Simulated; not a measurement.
## Point defect: N on a Te site in CdTe

Method: DFT PBE, scalar-relativistic, plane waves, PAW. Run with 420 eV cutoff, 2×2×2 k-mesh, Gaussian smearing of 0.01 eV, collinear spin in charge 0 alone.

Host crystal, relaxed:

```
CELL_PARAMETERS angstrom
0.00000 3.30963 3.30963
3.30963 0.00000 3.30963
3.30963 3.30963 0.00000
ATOMIC_POSITIONS crystal
Cd 0.00000 0.00000 0.00000
Te 0.75000 0.75000 0.75000
```

Supercell of 54 atoms, rows in host cell vectors: 0 3 0; 0 0 3; 3 0 0. Atoms relax at the host's cell from a start displaced at random by 0.06 Å near the defect, so other minima may exist. The cell is small, so energies carry finite-size errors of tenths of an eV. The host's Kohn–Sham gap is 0.58 eV. Atoms are taken from and returned to the elements' standard states. Charged cells are corrected for image charges with the computed static dielectric tensor (mean 12.6) and aligned with the host's potential at far atoms (alignment terms reach 0.15 eV; the program doubts the alignment in some charges, where it is up to 0.15 eV). No band-filling term is added, and the Fermi level counts from the host's valence band top.

Spin-orbit coupling is left out, which matters for the bands and energies of heavy elements. Starting moments were lost in some runs.

Defect: N on a Te site at (0.750, 0.750, 0.750) of the host cell.

Q: What is the formation energy of the neutral defect?

A: 3.70 eV.

Q: Does the neutral defect carry a moment, and how do its surroundings relax?

A: It adds no moment. The nearest neighbours before are 4 Cd at 2.87 Å; after relaxation the atoms near the site are 4 Cd at 2.23 Å; the largest move is 0.64 Å.

Q: Charges 0, -1 were computed. Which is stable where in the gap?

A: Among the charges computed the stable one is 0 at the valence band top, changing to -1 at 0.06 eV. In charge 0 the cell has partly filled bands: a level of the defect may be part filled, the carrier may sit in the host's bands, or levels may cross between the k points, so transitions that involve it are doubtful. Without the alignment that the program doubts, the level (0/-1) would lie at -0.09 eV, outside the gap, so these runs don't decide whether the defect changes charge there. Levels between neighbouring charges: (0/-1) 0.06 eV.

Cost: 3 runs of about 8.1 core-hours in all, on Intel Xeon Platinum 8259CL (Skylake/Cascade Lake) (shared hosts).